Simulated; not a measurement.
# CaZrS3: structure and electronic properties, part 2 of 4

The task, for CaZrS3: relax cell and atoms, compute bands, density of states and charges and locate the band edges and the effective masses.

DFT PBE, scalar-relativistic, plane waves, PAW.

**3. Full relaxation**

The input, input.yaml:

```yaml
crystal:
  lattice:
    - [7.082334, 0.0, 0.0]
    - [0.0, 9.662054, 0.0]
    - [0.0, 0.0, 6.5877]
  atoms:
    - { symbol: Ca, position: [0.09278, 0.25, 0.033387] }
    - { symbol: Ca, position: [0.40722, 0.75, 0.533387] }
    - { symbol: Ca, position: [0.59278, 0.25, 0.466613] }
    - { symbol: Ca, position: [0.90722, 0.75, 0.966613] }
    - { symbol: Zr, position: [0.0, 0.0, 0.5] }
    - { symbol: Zr, position: [0.5, 0.0, 0.0] }
    - { symbol: Zr, position: [0.5, 0.5, 0.0] }
    - { symbol: Zr, position: [0.0, 0.5, 0.5] }
    - { symbol: S, position: [0.190566, 0.56411, 0.816615] }
    - { symbol: S, position: [0.309434, 0.43589, 0.316615] }
    - { symbol: S, position: [0.690566, 0.93589, 0.683385] }
    - { symbol: S, position: [0.809434, 0.06411, 0.183385] }
    - { symbol: S, position: [0.809434, 0.43589, 0.183385] }
    - { symbol: S, position: [0.690566, 0.56411, 0.683385] }
    - { symbol: S, position: [0.309434, 0.06411, 0.316615] }
    - { symbol: S, position: [0.190566, 0.93589, 0.816615] }
    - { symbol: S, position: [0.965508, 0.25, 0.625417] }
    - { symbol: S, position: [0.534492, 0.75, 0.125417] }
    - { symbol: S, position: [0.465508, 0.25, 0.874583] }
    - { symbol: S, position: [0.034492, 0.75, 0.374583] }
basis:
  ecutwfc: 420
kpoints:
  mp_grid: { grid: [4, 4, 4] }
hamiltonian:
  xc: pbe
scf:
  occupations: { method: gaussian, width: 0.02 }
output:
  forces: true
  stress: true
  eigenvalues: true
relax:
  adjacent_minimum: "off"
  f_tol: 0.005
  max_steps: 80
  cell: { stress_tol: 0.05 }
```

Launch:

```bash
$ dft run input.yaml --threads 8 --pin off --max-ram 22528MiB --backend cpu --events-out ev --progress --plain --runs-dir out
```

The program printed:

```text
Warning: RAYON_NUM_THREADS=8 ignored (pool sized by the plan → 8); use --threads N
Engine: dft, aarch64-unknown-linux-gnu
Pseudopotentials: kind: paw
Pseudopotential: Ca, paw, valence charge 10, recommended cutoff 420 eV (normal), Ca.paw
Pseudopotential: Zr, paw, valence charge 12, recommended cutoff 420 eV (normal), Zr.paw
Pseudopotential: S, paw, valence charge 6, recommended cutoff 420 eV (normal), S.paw
Functional definition: PBE
  parameter kappa = 0.804
  parameter beta = 0.06672455060314922
  exchange = pbe_x(kappa = kappa, mu = beta*pi^2/3)
  correlation = pbe_c(beta = beta)
Crystal: 20 atoms, lattice volume = 450.796 Å³
Basis set: ecut = 420 eV, 8793 PW (Γ), exchange–correlation on 96×144×90 points (8 copies of the dense FFT grid, shifted against one another)
Bands: 100, of which v1, the nominal top of the filled ones, is band 80 counted from 1 (79 counted from 0)
Symmetry: 8 space group operations
Space group: Pnma (ITA 62), of the structure as read, at distance tolerance 7.7e-5 Å
k-points: 27 of 64
Non-local potential: Ca, projectors of the file, l = 0: 3, l = 1: 2, l = 2: 2
Non-local potential: Zr, projectors of the file, l = 0: 3, l = 1: 2, l = 2: 2, l = 3: 2
Non-local potential: S, projectors of the file, l = 0: 2, l = 1: 2, l = 2: 2
PAW form: soft (Blöchl's): semilocal exchange-correlation on the pseudo side does not see the compensation charge
PAW one-centre angular grid: Ca, 110 points (default); XC on 64 Gauss nodes
PAW one-centre angular grid: Zr, 590 points (default); XC on 64 Gauss nodes
PAW one-centre angular grid: S, 110 points (default); XC on 64 Gauss nodes
Initial density: superposition of atomic densities (neutral atoms: chi_scale 0, normalization atom), corrected by the library's trained network
Initial wavefunctions: pseudopotential atomic-orbital guess
Functional: x = pbe(κ = 0.804, μ = 0.2195149727645171), c = pbe(β = 0.06672455060314922)
SCF iter   1: F=—  HF=-34862.954945 eV  |F-HF|=—  |Δ(HF+E_count)|=         —  Δρ=1.70e-3  dr2=2.08e-2  ethr=1.77e-3  ⟨swp⟩=8.1  Hψ=12543  notcnv=0  defer=48
preconditioner: auto → Resta (q_TF=auto, 2.296 Å⁻¹)  ε∞=6.1  [insulator: Δε(μ)=1.202 eV  Ē_g=7.571 eV  σ=0.020 eV  W_gap=1.00  n_scr=94 (ndim 8)  ℏωp=17.1 eV  f_vac=0.000  D(μ)=0.00/eV (n_scr^D=0)  ε∞_Penn≈6.1]
SCF iter   2: F=—  HF=-34862.951798 eV  |F-HF|=—  |Δ(HF+E_count)|=   3.15e-3  Δρ=7.30e-4  dr2=1.93e-3  ethr=1.30e-5  ⟨swp⟩=2.0  Hψ=5463  notcnv=0  defer=342
SCF iter   3: F=—  HF=-34862.952765 eV  |F-HF|=—  |Δ(HF+E_count)|=   9.67e-4  Δρ=3.24e-4  dr2=4.10e-4  ethr=1.21e-6  ⟨swp⟩=2.3  Hψ=3738  notcnv=0  defer=342
SCF iter   4: F=—  HF=-34862.953144 eV  |F-HF|=—  |Δ(HF+E_count)|=   3.79e-4  Δρ=4.62e-5  dr2=1.15e-5  ethr=2.56e-7  ⟨swp⟩=2.0  Hψ=3650  notcnv=0  defer=342
SCF iter   5: F=—  HF=-34862.953555 eV  |F-HF|=—  |Δ(HF+E_count)|=   4.10e-4  Δρ=1.28e-5  dr2=1.03e-6  ethr=7.16e-9  ⟨swp⟩=2.0  Hψ=3916  notcnv=0  defer=342
SCF iter   6: F=-34862.953555 eV  HF=-34862.953555 eV  |F-HF|=1.12e-8  |Δ(HF+E_count)|=   5.93e-7  Δρ=3.68e-6  dr2=9.58e-8  ethr=6.25e-11  ⟨swp⟩=12.5  Hψ=13849  notcnv=0
SCF 1 converged in 6 iterations: F = -34862.953555 eV  dr2 = 9.58e-8
relax step   1: F+E_penalty+E_count = -34862.95355527 eV  Δ(F+E_penalty+E_count) = +0.000e0 eV  max|allowed force component| = 4.267e-2 eV/Å  Δτ_max = 0.0000 Å  P = -0.536 GPa  Ω = 450.796 Å³  (6 SCF iters, dr2 threshold 1.00e-7 eV, accepted)
Crystal: 20 atoms, lattice volume = 445.940 Å³
Basis set: ecut = 420 eV, 8691 PW (Γ), exchange–correlation on 96×144×90 points (8 copies of the dense FFT grid, shifted against one another)
Initial density: handed on by an earlier stage of this run
Initial wavefunctions: those handed on with the density
iter 1 solved again at ethr=3.63e-6 eV; its pass at ethr=3.10e-3 eV (dr2=5.81e-3 eV) is discarded
SCF iter   1: F=—  HF=-34862.956448 eV  |F-HF|=—  |Δ(HF+E_count)|=         —  Δρ=7.88e-4  dr2=5.62e-3  ethr=3.63e-6  ⟨swp⟩=4.9  Hψ=11413  notcnv=0  defer=4
preconditioner: auto → Resta (q_TF=auto, 2.300 Å⁻¹)  ε∞=6.1  [insulator: Δε(μ)=1.218 eV  Ē_g=7.642 eV  σ=0.020 eV  W_gap=1.00  n_scr=94 (ndim 8)  ℏωp=17.2 eV  f_vac=0.000  D(μ)=0.00/eV (n_scr^D=0)  ε∞_Penn≈6.1]
SCF iter   2: F=—  HF=-34862.955236 eV  |F-HF|=—  |Δ(HF+E_count)|=   1.21e-3  Δρ=3.69e-4  dr2=8.49e-4  ethr=3.51e-6  ⟨swp⟩=2.4  Hψ=3534  notcnv=0
SCF iter   3: F=—  HF=-34862.955075 eV  |F-HF|=—  |Δ(HF+E_count)|=   1.61e-4  Δρ=1.45e-4  dr2=1.58e-4  ethr=5.30e-7  ⟨swp⟩=2.4  Hψ=4375  notcnv=0
SCF iter   4: F=—  HF=-34862.955394 eV  |F-HF|=—  |Δ(HF+E_count)|=   3.19e-4  Δρ=3.73e-5  dr2=9.61e-6  ethr=9.88e-8  ⟨swp⟩=2.1  Hψ=3735  notcnv=0
SCF iter   5: F=-34862.955401 eV  HF=-34862.955401 eV  |F-HF|=4.02e-7  |Δ(HF+E_count)|=   6.83e-6  Δρ=1.05e-5  dr2=7.17e-7  ethr=4.75e-10  ⟨swp⟩=8.8  Hψ=14429  notcnv=0
SCF 2 converged in 5 iterations: F = -34862.955401 eV  dr2 = 7.17e-7
relax step   2: F+E_penalty+E_count = -34862.95540141 eV  Δ(F+E_penalty+E_count) = -1.846e-3 eV  max|allowed force component| = 3.041e-2 eV/Å  Δτ_max = 0.0104 Å  P = +0.480 GPa  Ω = 445.940 Å³  energy of the carried Pulay correction = +3.608e-4 eV  (5 SCF iters, dr2 threshold 7.60e-7 eV, accepted)
Crystal: 20 atoms, lattice volume = 448.200 Å³
Basis set: ecut = 420 eV, 8711 PW (Γ), exchange–correlation on 96×144×90 points (8 copies of the dense FFT grid, shifted against one another)
iter 1 solved again at ethr=7.86e-7 eV; its pass at ethr=3.10e-3 eV (dr2=1.26e-3 eV) is discarded
SCF iter   1: F=—  HF=-34862.959539 eV  |F-HF|=—  |Δ(HF+E_count)|=         —  Δρ=4.07e-4  dr2=1.22e-3  ethr=7.86e-7  ⟨swp⟩=3.4  Hψ=11112  notcnv=0  defer=2
preconditioner: auto → Resta (q_TF=auto, 2.298 Å⁻¹)  ε∞=6.1  [insulator: Δε(μ)=1.242 eV  Ē_g=7.633 eV  σ=0.020 eV  W_gap=1.00  n_scr=94 (ndim 8)  ℏωp=17.2 eV  f_vac=0.000  D(μ)=0.00/eV (n_scr^D=0)  ε∞_Penn≈6.1]
SCF iter   2: F=—  HF=-34862.959277 eV  |F-HF|=—  |Δ(HF+E_count)|=   2.62e-4  Δρ=1.99e-4  dr2=2.17e-4  ethr=7.60e-7  ⟨swp⟩=2.8  Hψ=4390  notcnv=0
SCF iter   3: F=—  HF=-34862.959569 eV  |F-HF|=—  |Δ(HF+E_count)|=   2.92e-4  Δρ=7.03e-5  dr2=3.36e-5  ethr=1.36e-7  ⟨swp⟩=2.9  Hψ=4428  notcnv=0
SCF iter   4: F=—  HF=-34862.959569 eV  |F-HF|=—  |Δ(HF+E_count)|=   7.04e-7  Δρ=1.82e-5  dr2=2.14e-6  ethr=2.10e-8  ⟨swp⟩=2.7  Hψ=4333  notcnv=0
SCF iter   5: F=-34862.959570 eV  HF=-34862.959570 eV  |F-HF|=1.13e-7  |Δ(HF+E_count)|=   1.25e-6  Δρ=5.41e-6  dr2=1.87e-7  ethr=4.29e-10  ⟨swp⟩=9.2  Hψ=12061  notcnv=0
SCF 3 converged in 5 iterations: F = -34862.959570 eV  dr2 = 1.87e-7
relax step   3: F+E_penalty+E_count = -34862.95957000 eV  Δ(F+E_penalty+E_count) = -4.169e-3 eV  max|allowed force component| = 4.503e-3 eV/Å  Δτ_max = 0.0059 Å  P = +0.004 GPa  Ω = 448.200 Å³  energy of the carried Pulay correction = +1.924e-4 eV  (5 SCF iters, dr2 threshold 6.87e-7 eV, accepted)
Initial wavefunctions: pseudopotential atomic-orbital guess (no wavefunctions were taken with the density)
iter 1 solved again at ethr=3.63e-8 eV; its pass at ethr=3.10e-3 eV (dr2=5.81e-5 eV) is discarded
SCF iter   1: F=—  HF=-34862.959037 eV  |F-HF|=—  |Δ(HF+E_count)|=         —  Δρ=7.29e-6  dr2=1.99e-7  ethr=3.63e-8  ⟨swp⟩=4.7  Hψ=20961  notcnv=0
preconditioner: auto → Resta (q_TF=auto, 2.298 Å⁻¹)  ε∞=6.1  [insulator: Δε(μ)=1.235 eV  Ē_g=7.628 eV  σ=0.020 eV  W_gap=1.00  n_scr=94 (ndim 8)  ℏωp=17.2 eV  f_vac=0.000  D(μ)=0.00/eV (n_scr^D=0)  ε∞_Penn≈6.1]
SCF iter   2: F=—  HF=-34862.959379 eV  |F-HF|=—  |Δ(HF+E_count)|=   3.42e-4  Δρ=4.17e-6  dr2=8.73e-8  ethr=1.24e-10  ⟨swp⟩=2.0  Hψ=4310  notcnv=0
SCF iter   3: F=—  HF=-34862.959379 eV  |F-HF|=—  |Δ(HF+E_count)|=   9.32e-8  Δρ=1.31e-6  dr2=1.36e-8  ethr=5.46e-11  ⟨swp⟩=2.0  Hψ=3922  notcnv=0
SCF iter   4: F=—  HF=-34862.959379 eV  |F-HF|=—  |Δ(HF+E_count)|=   6.84e-9  Δρ=5.21e-7  dr2=1.60e-9  ethr=8.51e-12  ⟨swp⟩=2.0  Hψ=3934  notcnv=0
SCF iter   5: F=-34862.959379 eV  HF=-34862.959379 eV  |F-HF|=0.00e0  |Δ(HF+E_count)|=  7.64e-10  Δρ=2.03e-7  dr2=1.70e-10  ethr=1.00e-12  ⟨swp⟩=5.6  Hψ=12161  notcnv=0
SCF 4 converged in 5 iterations: F = -34862.959379 eV  dr2 = 1.70e-10
relax step   4: F+E_penalty+E_count = -34862.95937927 eV  Δ(F+E_penalty+E_count) = +1.907e-4 eV  max|allowed force component| = 4.327e-3 eV/Å  Δτ_max = 0.0000 Å  P = +0.004 GPa  Ω = 448.200 Å³  stress off target by 3.55e-2 GPa  SCF on the basis re-selected at this cell (its energy is not comparable with the rows above)  (5 SCF iters)
basis re-selected at this cell: Δ(F+E_penalty+E_count) = +1.907e-4 eV, ΔP = -0.000 GPa vs the last step (what re-selecting the basis moved, of the pressure what is left beyond the Pulay correction that the steps carried, after the strain that the cell walked since its last selection, with what the two solves' SCF thresholds leave and, on support functions, any second-order correction that the steps lacked; it is no measure of the basis error at this ecutwfc). This SCF's stress stands 3.55e-2 GPa from its target on what of the cell is left free (relax.cell.stress_tol is 5.00e-2 GPa) and its largest allowed force component is 4.33e-3 eV/Å (relax.f_tol is 5.00e-3 eV/Å): within both
SCF converged after 5 iterations
Free energy (F): -34862.959379 eV
Harris-Foulkes:  -34862.959379 eV  (|F-HF|=0.00e0)
Internal energy: -34862.959379 eV  (E = F + TS)
E sigma→0 (E₀):  -34862.959379 eV
Fermi energy:    7.641309 eV
--- Per-component energies (eV) ---
  E_band       = -1158.830379
  E_kinetic    = 3729.455918
  E_local      = -7674.535867  (includes V_loc(G=0)·N_el)
  E_nonlocal   = 903.276352
  E_hartree    = 2513.578331
  E_xc         = -2370.783990
  E_vxc        = -2510.225776  (∫ρ·V_xc dr)
  E_paw        = -22449.487261  (= ΣΔE_a)
  E_vpaw       = -633.957525  (= ΣTr[D̂ρ^β])
  E_aug_tail   = 0.000088  (compensation charges beyond the density's cutoff)
  E_ewald      = -9514.462951
  E_smearing   = -0.000000  (= −TS)
  E_closure    = -0.000000  (closes the sum)
  Σ components = -34862.959379   (vs F -34862.959379, Δ=0.00e0)
--- Forces (eV/Å), atoms counted from 1 ---
  atom   1  Ca    -0.00432717    -0.00000000     0.00018328
  atom   2  Ca     0.00432717     0.00000000     0.00018328
  atom   3  Ca    -0.00432717    -0.00000000    -0.00018328
  atom   4  Ca     0.00432717     0.00000000    -0.00018328
  atom   5  Zr    -0.00000000    -0.00000000     0.00000000
  atom   6  Zr     0.00000000    -0.00000000    -0.00000000
  atom   7  Zr     0.00000000    -0.00000000    -0.00000000
  atom   8  Zr     0.00000000    -0.00000000     0.00000000
  atom   9  S     -0.00127573    -0.00191412    -0.00031290
  atom  10  S      0.00127573     0.00191412    -0.00031290
  atom  11  S     -0.00127573     0.00191412     0.00031290
  atom  12  S      0.00127573    -0.00191412     0.00031290
  atom  13  S      0.00127573     0.00191412     0.00031290
  atom  14  S     -0.00127573    -0.00191412     0.00031290
  atom  15  S      0.00127573    -0.00191412    -0.00031290
  atom  16  S     -0.00127573     0.00191412    -0.00031290
  atom  17  S     -0.00254157     0.00000000    -0.00120429
  atom  18  S      0.00254157    -0.00000000    -0.00120429
  atom  19  S     -0.00254157     0.00000000     0.00120429
  atom  20  S      0.00254157    -0.00000000     0.00120429
  max |Σ_I F_I| component: 1.73e-18 eV/Å
--- Stress (GPa, compression-positive) ---
        0.035463      -0.000000      -0.000000
       -0.000000      -0.014270       0.000000
       -0.000000       0.000000      -0.008294
  P = ⅓ Tr σ = 0.0043 GPa (0.043 kbar)
--- Band table (eV; the first three rows and the last of 27) ---
  k-point 0: bands = ["-41.9771", "-41.9768", "-41.9766", "-41.9763", "-32.7649", "-32.7647", "-32.7640", "-32.7638", "-20.0322", "-20.0310", "-20.0155", "-20.0146", "-20.0081", "-20.0068", "-19.9998", "-19.9955", "-19.9878", "-19.9822", "-19.9795", "-19.9772", "-13.8101", "-13.8041", "-13.8029", "-13.8000", "-13.7983", "-13.7929", "-13.7876", "-13.7871", "-13.7808", "-13.7805", "-13.7580", "-13.7575", "-5.3125", "-4.7877", "-4.4439", "-4.3635", "-4.2849", "-4.2619", "-4.2143", "-4.1405", "-4.0681", "-3.9969", "-3.9842", "-3.9531", "2.8692", "2.9342", "3.0304", "3.2783", "3.4107", "3.5767", "3.6024", "3.7673", "3.7741", "3.8152", "3.9926", "4.2894", "4.4901", "4.6266", "4.6962", "4.7530", "4.8261", "5.0072", "5.0477", "5.1469", "5.2717", "5.4104", "5.4531", "5.5480", "5.6738", "5.8604", "5.9239", "6.0032", "6.0279", "6.1988", "6.2795", "6.4947", "6.6419", "6.8722", "6.9054", "7.0238", "8.2588", "8.3093", "8.3391", "8.5380", "8.9714", "9.1077", "9.4298", "9.4790", "9.8988", "9.9304", "10.2338", "10.3473", "11.3343", "11.3521", "11.3613", "11.4167", "11.5732", "11.6099", "11.8356", "11.8730"]
  k-point 1: bands = ["-41.9770", "-41.9768", "-41.9767", "-41.9764", "-32.7648", "-32.7647", "-32.7640", "-32.7639", "-20.0296", "-20.0285", "-20.0176", "-20.0167", "-20.0076", "-20.0068", "-19.9978", "-19.9939", "-19.9886", "-19.9823", "-19.9822", "-19.9791", "-13.8087", "-13.8025", "-13.8022", "-13.8008", "-13.7966", "-13.7934", "-13.7899", "-13.7892", "-13.7788", "-13.7784", "-13.7603", "-13.7599", "-5.1874", "-4.6813", "-4.5485", "-4.3380", "-4.2751", "-4.2682", "-4.1895", "-4.1706", "-4.0933", "-4.0875", "-4.0291", "-4.0041", "2.9665", "3.0878", "3.2658", "3.3572", "3.3790", "3.6032", "3.7262", "3.7274", "3.8973", "3.8999", "3.9657", "4.0900", "4.3123", "4.3328", "4.4996", "4.6832", "4.7708", "4.9279", "4.9481", "5.2379", "5.5141", "5.5665", "5.7014", "5.7092", "5.7615", "5.8169", "5.9875", "6.0161", "6.0793", "6.1504", "6.2273", "6.2797", "6.3218", "6.3580", "6.5892", "6.7492", "8.5970", "8.6012", "8.6889", "8.7924", "9.0537", "9.3673", "9.5013", "9.6948", "9.7930", "9.9560", "10.0022", "10.1121", "11.1727", "11.2054", "11.2603", "11.4986", "11.5378", "11.5478", "11.6250", "11.8365"]
  k-point 2: bands = ["-41.9768", "-41.9768", "-41.9766", "-41.9766", "-32.7646", "-32.7646", "-32.7640", "-32.7640", "-20.0234", "-20.0234", "-20.0225", "-20.0225", "-20.0069", "-20.0069", "-19.9925", "-19.9925", "-19.9886", "-19.9886", "-19.9816", "-19.9816", "-13.8056", "-13.8056", "-13.7980", "-13.7980", "-13.7948", "-13.7948", "-13.7939", "-13.7939", "-13.7754", "-13.7754", "-13.7634", "-13.7634", "-4.8699", "-4.8699", "-4.4069", "-4.4069", "-4.2891", "-4.2891", "-4.2389", "-4.2389", "-4.1040", "-4.1040", "-4.0569", "-4.0569", "3.1626", "3.1626", "3.3471", "3.3471", "3.5809", "3.5809", "3.7719", "3.7719", "3.8633", "3.8633", "4.1919", "4.1919", "4.3866", "4.3866", "4.4855", "4.4855", "4.4948", "4.4948", "5.2172", "5.2172", "5.4126", "5.4126", "5.5089", "5.5089", "5.8808", "5.8808", "5.9774", "5.9774", "6.1463", "6.1463", "6.2122", "6.2122", "6.3766", "6.3766", "6.4099", "6.4099", "9.0234", "9.0234", "9.1626", "9.1626", "9.2401", "9.2401", "9.4572", "9.4572", "9.4730", "9.4730", "10.1211", "10.1211", "11.1624", "11.1624", "11.4258", "11.4258", "11.6422", "11.6422", "11.6702", "11.6702"]
  k-point 26: bands = ["-41.9767", "-41.9767", "-41.9767", "-41.9767", "-32.7643", "-32.7643", "-32.7643", "-32.7643", "-20.0260", "-20.0260", "-20.0260", "-20.0260", "-19.9971", "-19.9971", "-19.9971", "-19.9971", "-19.9846", "-19.9846", "-19.9846", "-19.9846", "-13.8016", "-13.8016", "-13.8016", "-13.8016", "-13.7989", "-13.7989", "-13.7989", "-13.7989", "-13.7651", "-13.7651", "-13.7651", "-13.7651", "-4.6266", "-4.6266", "-4.6266", "-4.6266", "-4.2632", "-4.2632", "-4.2632", "-4.2632", "-4.1039", "-4.1039", "-4.1039", "-4.1039", "3.1970", "3.1970", "3.1970", "3.1970", "3.6846", "3.6846", "3.6846", "3.6846", "4.0503", "4.0503", "4.0503", "4.0503", "4.6763", "4.6763", "4.6763", "4.6763", "5.0614", "5.0614", "5.0614", "5.0614", "5.1691", "5.1691", "5.1691", "5.1691", "5.8120", "5.8120", "5.8120", "5.8120", "6.0580", "6.0580", "6.0580", "6.0580", "6.4087", "6.4087", "6.4087", "6.4087", "8.8801", "8.8801", "8.8801", "8.8801", "9.3051", "9.3051", "9.3051", "9.3051", "10.0402", "10.0402", "10.0402", "10.0402", "11.3367", "11.3367", "11.3367", "11.3367", "11.7087", "11.7087", "11.7087", "11.7087"]
--- Relaxed structure (3 steps of the walk, 3 accepted, 1 SCFs on fresh bases) ---
  F+E_penalty+E_count = -34862.95937927 eV   max|allowed force component| = 4.327e-3 eV/Å   (the final SCF, on the basis selected at the relaxed cell)
  cell:  # Å, volume = 448.1998 Å³
    - [7.066019119760243, 4.002575338521714e-34, -1.3897831036533727e-34]
    - [5.460502012453109e-34, 9.644757187463357, -1.2892851973847617e-34]
    - [-1.2927199072985435e-34, -8.790495369630096e-35, 6.57666171499686]
  atoms:
    - { symbol: Ca, position: [0.09240938169552437, 0.25, 0.033024095079849] }
    - { symbol: Ca, position: [0.4075906183044757, 0.7500000000000001, 0.5330240950798489] }
    - { symbol: Ca, position: [0.5924093816955245, 0.25, 0.4669759049201511] }
    - { symbol: Ca, position: [0.9075906183044757, 0.7500000000000001, 0.966975904920151] }
    - { symbol: Zr, position: [-1.8274573656150398e-20, 4.488495603462843e-21, 0.5000000000000001] }
    - { symbol: Zr, position: [0.5, 4.488495603462842e-21, 1.316638186299329e-20] }
    - { symbol: Zr, position: [0.5, 0.5, 1.3166381862993393e-20] }
    - { symbol: Zr, position: [-1.8274573656150314e-20, 0.5, 0.5000000000000001] }
    - { symbol: S, position: [0.19076305467904345, 0.5636807113509389, 0.8162454926986172] }
    - { symbol: S, position: [0.30923694532095664, 0.4363192886490613, 0.31624549269861724] }
    - { symbol: S, position: [0.6907630546790435, 0.9363192886490614, 0.6837545073013828] }
    - { symbol: S, position: [0.8092369453209567, 0.0636807113509387, 0.18375450730138285] }
    - { symbol: S, position: [0.8092369453209567, 0.4363192886490613, 0.18375450730138285] }
    - { symbol: S, position: [0.6907630546790435, 0.5636807113509389, 0.6837545073013828] }
    - { symbol: S, position: [0.30923694532095664, 0.0636807113509387, 0.31624549269861724] }
    - { symbol: S, position: [0.19076305467904345, 0.9363192886490614, 0.8162454926986172] }
    - { symbol: S, position: [0.9661429273280602, 0.25, 0.6243587848213387] }
    - { symbol: S, position: [0.53385707267194, 0.7500000000000001, 0.12435878482133865] }
    - { symbol: S, position: [0.46614292732805995, 0.25, 0.8756412151786614] }
    - { symbol: S, position: [0.033857072671940096, 0.7500000000000001, 0.3756412151786614] }
```

It took 52 s on 8 threads of Arm Neoverse V2, shared host; peak memory 2.7 GiB.

Relaxation path:

```csv
step,E - E(step 1) (eV/cell),largest force component (eV/Å),pressure (GPa),volume (Å³)
1,0.0000,0.0427,-0.54,450.80
2,-0.0018,0.0304,0.48,445.94
3,-0.0060,0.0045,0.00,448.20
4,-0.0058,0.0043,0.00,448.20
```

Step 1 is the start. Step 4 repeats the geometry before it on a plane-wave basis chosen anew for that cell, so its energy need not be comparable with the rows above.

|  | before | after | change |
| --- | --- | --- | --- |
| a (Å) | 7.082 | 7.066 | -0.2 % |
| b (Å) | 9.662 | 9.645 | -0.2 % |
| c (Å) | 6.588 | 6.577 | -0.2 % |
| volume (Å³/atom) | 22.54 | 22.41 | -0.6 % |
| shortest distance (Å) | 2.560 | 2.553 | -0.3 % |
| space group (0.01 Å) | Pnma | Pnma | same |

Forces and stress were held to the start's 8 operations: a distortion of lower symmetry was not tested.

(Part 2 of 4 ends here.)
